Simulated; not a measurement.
Varying the input for Cr

All trials start from this input:

```yaml
crystal:
  lattice:
    - [2.9688993551, 0.0, 0.0]
    - [0.0, 2.9688993551, 0.0]
    - [0.0, 0.0, 2.9688993551]
  atoms:
    - { symbol: Cr, position: [0.0, 0.0, 0.0], spin: -3.0 }
    - { symbol: Cr, position: [0.5, 0.5, 0.5], spin: 3.0 }
basis:
  ecutwfc: 420
kpoints:
  mp_grid: { grid: [6, 6, 6] }
hamiltonian:
  xc: pbe
scf:
  occupations: { method: gaussian, width: 0.1 }
  lower_state_search: "off"
output:
  forces: true
  stress: true
  eigenvalues: true
  populations: true
magnetization:
  spin_polarized: true
```

Command:

```bash
dft run input.yaml --threads 1 --pin off --max-ram 1331MiB --backend cpu --events-out ev --progress --plain --runs-dir out
```

The run converges in 9 SCF iterations on 20 irreducible k-points: pressure -13.78 GPa, no gap, cell moment 0.00 μB.

Settings here are deliberately varied, not converged. Each trial's input is given as a difference from the reference's; energies are extrapolated to zero smearing where there is one, and pressure is positive in compression.

Trial 1:

```diff
 scf:
-  occupations: { method: gaussian, width: 0.1 }
+  occupations: { method: gaussian, width: 0.035 }
```

The run converges in 9 SCF iterations on 20 irreducible k-points: energy 0.13 meV per atom above the reference, pressure -13.73 GPa, no gap, cell moment 0.00 μB.

Trial 2:

```diff
 crystal:
   atoms:
-    - { symbol: Cr, position: [0.0, 0.0, 0.0], spin: -3.0 }
-    - { symbol: Cr, position: [0.5, 0.5, 0.5], spin: 3.0 }
+    - { symbol: Cr, position: [0.0, 0.0, 0.0] }
+    - { symbol: Cr, position: [0.5, 0.5, 0.5] }
 basis:
-  ecutwfc: 420
+  ecutwfc: "24 Ry"
 kpoints:
-  mp_grid: { grid: [6, 6, 6] }
+  mp_grid: { grid: [2, 2, 2] }
 scf:
-  lower_state_search: "off"
 output:
-  populations: true
 magnetization:
+  initial_magnetization: 5.0
+  spin_locking: { lock_magnetization: hard }
```

The run converges in 8 SCF iterations on 4 irreducible k-points: energy 1.53 eV per atom above the reference, pressure 11.44 GPa, no gap, cell moment 5.00 μB. It warns that the cutoff lies under the recommended one, 420 eV for these potentials; that the SCF threshold is loose for the stress.

Trial 3:

```diff
 crystal:
+  symmetry: { detect: false }
 basis:
-  ecutwfc: 420
+  ecutwfc: "14 Ha"
 hamiltonian:
-  xc: pbe
+  xc: lda-pz81
 scf:
-  occupations: { method: gaussian, width: 0.1 }
+  occupations: { method: fermi_dirac, width: "3000 K" }
+  max_iter: 98
```

The program refuses the input:

```text
Error: YAML parse error: error: line 15 column 7: hamiltonian.xc: unknown variant `lda-pz81`, expected one of `lda`, `lda-pw`, `pw92`, `pbe`, `pbesol`, `rpbe`, `revpbe`, `blyp`, `pbe0`, `revpbe0`, `b3lyp`, `b3lyp5`, `hse06`, `wpbeh`, `hiss`, `lc_wpbe`, `cam_b3lyp`, `hf`, `r2scan` …
```

Next try, with these keys changed back:

```diff
 hamiltonian:
-  xc: lda-pz81
+  xc: pbe
```

The run converges in 12 SCF iterations on 112 irreducible k-points: energy 36.0 meV per atom above the reference (the smearing is far too wide for the extrapolation to zero width), pressure -15.11 GPa, no gap, cell moment 0.00 μB. It warns that the cutoff lies under the recommended one, 420 eV for these potentials.

Trial 4:

```diff
 crystal:
   atoms:
-    - { symbol: Cr, position: [0.0, 0.0, 0.0], spin: -3.0 }
+    - { symbol: Cr, position: [0.0, 0.0, 0.0], spin: 3.0 }
```

The run converges in 13 SCF iterations on 20 irreducible k-points: energy 68.4 meV per atom above the reference, pressure -24.80 GPa, no gap, cell moment 0.00 μB. It warns that the starting moments were lost.

Trial 5:

```diff
 basis:
-  ecutwfc: 420
+  ecutwfc: "19 Ry"
 hamiltonian:
+  hubbard: { sites: [{ species: Cr, l: d }] }
 scf:
-  occupations: { method: gaussian, width: 0.1 }
+  occupations: { method: tetrahedron, width: 0.05 }
+  max_iter: 300
```

The program refuses the input:

```text
Error: inconsistent input (hamiltonian.hubbard.sites[].u_eff, hamiltonian.hubbard.sites[].u, hamiltonian.hubbard.sites[].exx): hamiltonian.hubbard: each entry needs `u_eff:` (Dudarev), `u:` and optionally `j:` (Liechtenstein), or `exx:` (on-site exact exchange)
```

Next try, with these keys changed back:

```diff
 hamiltonian:
-  hubbard: { sites: [{ species: Cr, l: d }] }
```

The run converges in 11 SCF iterations on 20 irreducible k-points: energy 1.23 eV per atom above the reference, pressure -7.42 GPa, no gap, cell moment 0.00 μB. It warns that the printed bands weren't solved further after the SCF; that the cutoff lies under the recommended one, 420 eV for these potentials; that the smearing width isn't read; that the state wasn't tested for a lower one; that forces and stress under tetrahedra may miss the energy's slope.

Trial 6:

```diff
 hamiltonian:
-  xc: pbe
+  xc: pbesol
```

The run converges in 10 SCF iterations on 20 irreducible k-points: pressure -22.77 GPa, no gap, cell moment 0.00 μB.

Trial 7:

```diff
-basis:
-  ecutwfc: 420
+basis: {}
 kpoints:
-  mp_grid: { grid: [6, 6, 6] }
+  mp_grid: { grid: [2, 2, 2] }
 hamiltonian:
+  pseudopotentials: { kind: nc }
 scf:
-  occupations: { method: gaussian, width: 0.1 }
+  occupations: { method: gaussian, width: 0.082 }
+  mixing: { globalisation: backtrack }
+  initial_density: { chi_scale: 0, normalization: atom }
+  max_iter: 64
```

The run converges in 56 SCF iterations on 4 irreducible k-points: at 1279 eV, the cutoff that these potentials take when none is typed, pressure -5.77 GPa, no gap, cell moment 0.00 μB. It warns that the state wasn't tested for a lower one.

Trial 8:

```diff
 crystal:
   atoms:
-    - { symbol: Cr, position: [0.0, 0.0, 0.0], spin: -3.0 }
-    - { symbol: Cr, position: [0.5, 0.5, 0.5], spin: 3.0 }
+    - { symbol: Cr, position: [0.0, 0.0, 0.0] }
+    - { symbol: Cr, position: [0.5, 0.5, 0.5] }
 basis:
-  ecutwfc: 420
+  ecutwfc: 260
 kpoints:
-  mp_grid: { grid: [6, 6, 6] }
+  mp_grid: { grid: [5, 1, 2] }
 scf:
-  lower_state_search: "off"
+  mixing: { beta: 0.12, ndim: 2, preconditioner: local_kerker }
+  max_iter: 94
 output:
-  populations: true
```

The run converges in 33 SCF iterations on 6 irreducible k-points: energy 1.06 eV per atom above the reference, pressure 10.39 GPa, no gap, cell moment -0.02 μB. It warns that the cutoff lies under the recommended one, 420 eV for these potentials; that no starting moments were given; that the state wasn't tested for a lower one; that the mesh lowers the symmetry.

Trial 9 (one atom moved):

```diff
 crystal:
   atoms:
-    - { symbol: Cr, position: [0.5, 0.5, 0.5], spin: 3.0 }
+    - { symbol: Cr, position: [0.5, 0.516841258, 0.5], spin: 3.0 }
 basis:
-  ecutwfc: 420
+  ecutwfc: 170
+  xc_grid: 2
 hamiltonian:
-  xc: pbe
+  xc: revpbe
 scf:
-  occupations: { method: gaussian, width: 0.1 }
+  occupations: { method: tetrahedron }
+  mixing: { algorithm: anderson, ndim: 12, preconditioner: none }
+  initial_density: { chi_scale: 0, normalization: atom }
+  max_iter: 60
```

The run converges in 15 SCF iterations on 40 irreducible k-points: pressure -72.08 GPa (unreliable at so low a cutoff), largest force 1.594 eV/Å (unreliable too), no gap, cell moment 0.00 μB. It warns that the printed bands weren't solved further after the SCF; that the cutoff lies under the recommended one, 420 eV for these potentials; that the state wasn't tested for a lower one; that forces and stress under tetrahedra may miss the energy's slope. Forces of revPBE on these PAW sets can be off by 10 %.

Trial 10:

```diff
 basis:
+  xc_grid: 3
 hamiltonian:
-  xc: pbe
+  xc: pbesol
 scf:
-  occupations: { method: gaussian, width: 0.1 }
+  occupations: { method: cold, width: 0.24 }
```

The run converges in 10 SCF iterations on 20 irreducible k-points: pressure -22.60 GPa, no gap, cell moment 0.00 μB. It warns that the state wasn't tested for a lower one.

Wall times with 2 atoms in the input, where recorded: PBEsol single point (2 runs), 2.8 to 2.9 s each; PBE single point (8 runs), 1.4 to 35 s each; revPBE single point, 4.3 s. They ran on one thread (processor not recorded). The times give a sense of scale, and aren't a controlled comparison. The program was a development build.
